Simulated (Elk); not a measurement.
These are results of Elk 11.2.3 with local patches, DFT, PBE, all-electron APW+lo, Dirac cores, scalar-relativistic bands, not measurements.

Fixed geometries (conventional cell, sites, source; prototypes and MP cells may be hypothetical) and settings:

CsBr: Pm-3m, a = 4.29 Å, b = 4.29 Å, c = 4.29 Å, α = 90.00°, β = 90.00°, γ = 90.00°; Cs 1a (0.000 0.000 0.000), Br 1b (0.500 0.500 0.500); COD 9008788, reported, may be off; 6×6×6 k mesh, smearing 0.027 eV, no spin
KBr: Pm-3m, a = 4.04 Å, b = 4.04 Å, c = 4.04 Å, α = 90.00°, β = 90.00°, γ = 90.00°; K 1a (0.000 0.000 0.000), Br 1b (0.500 0.500 0.500); MP-relaxed cell mp-570891; 7×7×7 k mesh, smearing 0.027 eV, no spin
TlBr: Pm-3m, a = 4.00 Å, b = 4.00 Å, c = 4.00 Å, α = 90.00°, β = 90.00°, γ = 90.00°; Tl 1a (0.000 0.000 0.000), Br 1b (0.500 0.500 0.500); MP-relaxed cell mp-22875; 6×6×6 k mesh, smearing 0.014 eV, no spin
AgBr: Pm-3m, a = 3.60 Å, b = 3.60 Å, c = 3.60 Å, α = 90.00°, β = 90.00°, γ = 90.00°; Ag 1a (0.000 0.000 0.000), Br 1b (0.500 0.500 0.500); MP-relaxed cell mp-1060967; 8×8×8 k mesh, smearing 0.054 eV, no spin

No spin–orbit coupling, which matters for the heavy atoms here.

The table gives the Br 3p3/2 Kohn–Sham level below the valence-band top.

| compound | level | sphere charge |
| --- | --- | --- |
| CsBr (Pm-3m) | 162.78 eV | 33.52 e in 2.40 bohr |
| KBr (Pm-3m) | 163.10 eV | 33.52 e in 2.40 bohr |
| TlBr (Pm-3m) | 163.91 eV | 33.47 e in 2.40 bohr |
| AgBr (Pm-3m) | 164.55 eV | 33.45 e in 2.40 bohr |

Run times: 4 timed runs behind this (inputs of 2 atoms) took 45 s to 1.8 min of wall time each, on one thread of Arm Neoverse N1 or Intel Xeon Platinum 8488C (Sapphire Rapids), where recorded. Launch command of the longest: `OMP_NUM_THREADS=1 elk`. Some hosts were shared, so the times are rough.
